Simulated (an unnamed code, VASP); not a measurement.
This is a calculation of AgI for VASP 6.6.1.

The input INCAR:

```
SYSTEM = AgI
ALGO     = Normal         ! electronic algorithm
EDIFF    = 1E-7           ! SCF threshold, eV
ENCUT    = 520            ! plane-wave cutoff, eV
GGA      = PE             ! functional
ISIF     = 2              ! what is computed and relaxed
ISMEAR   = -1             ! smearing method
LASPH    = .True.         ! aspherical terms in the spheres
LCHARG   = .True.         ! write CHGCAR
LELF     = .True.         ! ELF
LREAL    = .False.        ! projectors in reciprocal space
LVHAR    = .True.       
LWAVE    = .False.        ! write WAVECAR
NBANDS   = 26             ! bands
NELM     = 80             ! most SCF steps
PREC     = Accurate       ! precision mode
SIGMA    = 0.05           ! smearing width, eV
```

The input KPOINTS:

```
k-points
0
Gamma
  6 6 4
  0 0 0
```

The input POSCAR:

```
AgI
1.0
    4.4713877300      0.0000000000      0.0000000000
    0.0000000000      4.4713877300      0.0000000000
    0.0000000000      0.0000000000      6.6454011000
I Ag
2 2
Direct
    0.5000000000      0.0000000000      0.2791832400
    0.0000000000      0.5000000000      0.7208167600
    0.5000000000      0.5000000000      0.0000000000
    0.0000000000      0.0000000000      0.0000000000
```

Potentials or basis: VASP PAW PBE potentials, release 64 (I, Ag).

Command:

```console
$ cat potpaw_PBE.64/I/POTCAR potpaw_PBE.64/Ag/POTCAR > POTCAR
$ mpirun -np 1 vasp_std > vasp.out
```

Problem. Set up the same calculation for the unnamed code. Potentials there: unnamed-code PAW.

Solution. As run (the cutoff follows the program's own potentials):

File input.yaml:

```yaml
crystal:
  lattice:
    - [4.47138773, 0.0, 0.0]
    - [0.0, 4.47138773, 0.0]
    - [0.0, 0.0, 6.6454011]
  atoms:
    - { symbol: I, position: [0.5, 0.0, 0.27918324] }
    - { symbol: I, position: [0.0, 0.5, 0.72081676] }
    - { symbol: Ag, position: [0.5, 0.5, 0.0] }
    - { symbol: Ag, position: [0.0, 0.0, 0.0] }
hamiltonian:
  xc: pbe
  pseudopotentials: { kind: paw }
kpoints:
  mp_grid: { grid: [6, 6, 4] }
scf:
  occupations: { method: fermi_dirac, width: 0.05 }
output:
  forces: true
  stress: true
  eigenvalues: true
```

Potentials or basis: unnamed-code PAW.

Run with:

```console
$ dft run input.yaml --threads 2 --pin off --max-ram 5120MiB --backend cpu --events-out ev --progress --plain --runs-dir out
```

Both were run:

|  | VASP | unnamed code | unnamed code less VASP |
| --- | --- | --- | --- |
| gap on the k mesh at the Fermi level (eV) | 1.48 | 1.48 | +0.004 |
| least direct gap on the mesh (eV) | 1.48 | 1.48 | +0.004 |
| pressure (GPa) | 0.6 | 0.7 | +0.05 |

The functional is the same, so the differences come from potentials, cutoffs and numerics. The two sets of potentials don't hold the same shells in valence.

Caveats: spin-orbit coupling is left out, which moves the levels of the heavy elements; this functional lacks dispersion, which binds the layers, so the pressure and a relaxed spacing across them are unreliable. PBE gaps usually lie below the measured ones, often by a third to a half.

Time and hardware:

|  | VASP | unnamed code |
| --- | --- | --- |
| wall time | not given | 6 s |
| run on | 1 core | 2 threads |
| processor | Intel Xeon Platinum 8488C (Sapphire Rapids) | Intel Xeon at 2.7 GHz |
| launch command | `mpirun -np 1 vasp_std > vasp.out` | `dft run input.yaml --threads 2 --pin off --max-ram 5120MiB --backend cpu --events-out ev --progress --plain --runs-dir out` |

Each time is that of a single run on a host shared with other jobs, which can slow it. A run may also have computed things that aren't shown. The unnamed code was a development build.
